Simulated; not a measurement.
**TiZnO3: one candidate structure**

Where does TiZnO3 go from the start given, structure listed in a database for this formula (R-3, No. 148)?

Computed with an electronic-structure code (DFT PBEsol, scalar-relativistic, plane waves, PAW, unless a step's input says otherwise).

**1. The structure to begin with**

Symmetry: R-3, No. 148, trigonal system. Conventional cell: a = 5.129 Å, b = 5.129 Å, c = 14.084 Å, α = 90.00°, β = 90.00°, γ = 120.00°. Ti (site symmetry 3) is surrounded by 6 O at 1.89 to 2.11 Å. Zn (site symmetry 3) has 6 O at 2.05 to 2.26 Å in its first shell of neighbours. O (site symmetry 1) has 2 Ti at 1.89 to 2.11 Å and 2 Zn at 2.05 to 2.26 Å in its first shell of neighbours.

As a file:

```cif
data_structure
_symmetry_space_group_name_H-M 'R-3:H'
_symmetry_Int_Tables_number 148
_cell_length_a 5.1292
_cell_length_b 5.1292
_cell_length_c 14.0839
_cell_angle_alpha 90.000
_cell_angle_beta 90.000
_cell_angle_gamma 120.000
_cell_volume 320.89
loop_
_atom_site_label
_atom_site_type_symbol
_atom_site_symmetry_multiplicity
_atom_site_Wyckoff_symbol
_atom_site_fract_x
_atom_site_fract_y
_atom_site_fract_z
_atom_site_occupancy
Ti1 Ti 6 c 0.66667 0.33333 0.18773 1
Zn1 Zn 6 c 0.33333 0.66667 0.30599 1
O1 O 18 f 0.70408 0.68219 0.24542 1
```

**2. Quick check of gap, pressure and forces**

input.yaml

```yaml
crystal:
  lattice:
    - [2.5646001296, 1.4806725752, 4.6946236358]
    - [-2.5646001296, 1.4806725752, 4.6946236358]
    - [0.0, -2.9613451504, 4.6946236358]
  atoms:
    - { symbol: Ti, position: [0.145602, 0.145602, 0.145602], spin: 1.0 }
    - { symbol: Ti, position: [0.854398, 0.854398, 0.854398], spin: 1.0 }
    - { symbol: Zn, position: [0.360676, 0.360676, 0.360676] }
    - { symbol: Zn, position: [0.639324, 0.639324, 0.639324] }
    - { symbol: O, position: [0.436772, 0.77646, 0.0505] }
    - { symbol: O, position: [0.0505, 0.436772, 0.77646] }
    - { symbol: O, position: [0.77646, 0.0505, 0.436772] }
    - { symbol: O, position: [0.563228, 0.22354, 0.9495] }
    - { symbol: O, position: [0.22354, 0.9495, 0.563228] }
    - { symbol: O, position: [0.9495, 0.563228, 0.22354] }
basis:
  ecutwfc: 420
kpoints:
  mp_grid: { grid: [6, 6, 6] }
hamiltonian:
  xc: pbesol
scf:
  occupations: { method: gaussian, width: 0.1 }
  lower_state_search: "off"
output:
  forces: true
  stress: true
  eigenvalues: true
  populations: true
magnetization:
  spin_polarized: true
```

Command:

```
$ dft run input.yaml --threads 1 --pin off --max-ram 2560MiB --backend cpu --events-out ev --progress --plain --runs-dir out
```

Standard output (excerpt; [...] marks lines left out):

```text
[...]
SCF converged after 16 iterations
Magnetization: 0.0000 μB (42.0000 up, 42.0000 down)
Absolute magnetization: 0.0000 μB (∫|ρ↑−ρ↓|, with the PAW one-centre terms)
Spin contamination: 0.0000 ħ² per cell (⟨S²⟩ above its minimum at these occupations)
[...]
Free energy (F): -14883.817939 eV
[...]
E sigma→0 (E₀):  -14883.817939 eV
Fermi energy:    9.571416 eV
[...]
--- Forces (eV/Å), atoms counted from 1 ---
  atom   1  Ti    -0.00000000    -0.00000000    -0.01525719
  atom   2  Ti     0.00000000     0.00000000     0.01525719
  atom   3  Zn     0.00000000     0.00000000     0.01979267
  atom   4  Zn    -0.00000000    -0.00000000    -0.01979267
[...]
  atom   8  O      0.06945509    -0.00335689    -0.10279140
[...]
--- Stress (GPa, compression-positive) ---
       -8.431905       0.000000       0.000000
       -0.000000      -8.431905      -0.000000
        0.000000      -0.000000      -7.537387
  P = ⅓ Tr σ = -8.1337 GPa (-81.337 kbar)
--- Band table (eV; the first three rows and the last of 80) ---
[...]
--- Löwdin populations: 10 sites ---
  site symbol       q [e]    m [muB]
     0     Ti     10.7335    -0.0000
     1     Ti     10.7335    -0.0000
     2     Zn     10.5307    -0.0000
     3     Zn     10.5307    -0.0000
     4      O      6.8337     0.0000
     5      O      6.8337     0.0000
     6      O      6.8337     0.0000
     7      O      6.8337     0.0000
     8      O      6.8337     0.0000
     9      O      6.8337     0.0000
  spilling = 0.005589 (of n_electrons = 84.000000)
```

Wall time 70 s (1 thread of Arm Neoverse V1, shared host); peak memory 0.6 GiB.

Per atom:

```
atom  Löwdin electrons
 Ti1             10.73
 Ti2             10.73
 Zn3             10.53
 Zn4             10.53
  O5              6.83
  O6              6.83
  O7              6.83
  O8              6.83
  O9              6.83
 O10              6.83
```

The Löwdin counts miss 0.47 of the 84 electrons, which the atomic orbitals do not span, so they are no charges.

Read-out: pressure -8.1 GPa, largest force 0.12 eV/Å, gap on this mesh 3.06 eV. 

(Continued in part 2 of 3.)
